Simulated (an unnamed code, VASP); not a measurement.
Ti2O: VASP beside the unnamed code

```xyz
3
Lattice="2.9194 0.0000 0.0000 -1.4597 2.5283 0.0000 0.0000 0.0000 4.7130" Properties=species:S:1:pos:R:3 pbc="T T T"
Ti    0.0000    1.6855    3.3993
Ti    1.4597    0.8428    1.3137
O     0.0000    0.0000    0.0000
```

Alike in both runs: task band structure; functional BLYP; k mesh 10 × 10 × 6; occupations fermi-dirac, width 0.05 eV; no spin polarisation.

|  | VASP | unnamed code |
| --- | --- | --- |
| version | VASP 6.6.1 | unnamed code |
| potentials or method | VASP PAW PBE potentials, release 64 (Ti_sv, O) | unnamed-code PAW |
| plane-wave cutoff (eV) | 520 | 420 |
| valence electrons in the cell | 30 | 30 |

```tsv
	VASP	unnamed code	unnamed code less VASP
gap on the k mesh at the Fermi level (eV)	none	none	-
pressure (GPa)	18.5	18.0	-0.45
largest component of the traceless stress (GPa)	4.25	4.23	-0.021
rms of the force components (eV/Å)	0.359	0.368	+0.0097
```

Atom by atom the forces differ by 0.010 eV/Å (rms over components). A gap of «none» marks a metal or a gap that the smearing closes.

Caveats: semilocal functionals often make such compounds metallic where correlation or magnetic order opens a gap, which also shifts bond lengths; the PAW data sets were made with another functional, which shifts forces and pressure a little (VASP); the pressure holds a Pulay correction of +0.5 GPa for the finite cutoff (unnamed code); the PAW data sets come from PBE, with cores solved anew for the run's functional, which leaves a small shift of forces and pressure (unnamed code).

Cost of the runs:

- unnamed code: 1.7 s of wall time on 2 threads of an AMD EPYC 9R45 (Zen 5), started by `dft run input.yaml --threads 2 --pin off --max-ram 5632MiB --backend cpu --events-out ev --progress --plain --runs-dir out`.

Each run was timed once on a host shared with other jobs, which can slow it. A time includes anything else that the run computed. The unnamed code was a development build. These times show the scale of the cost.
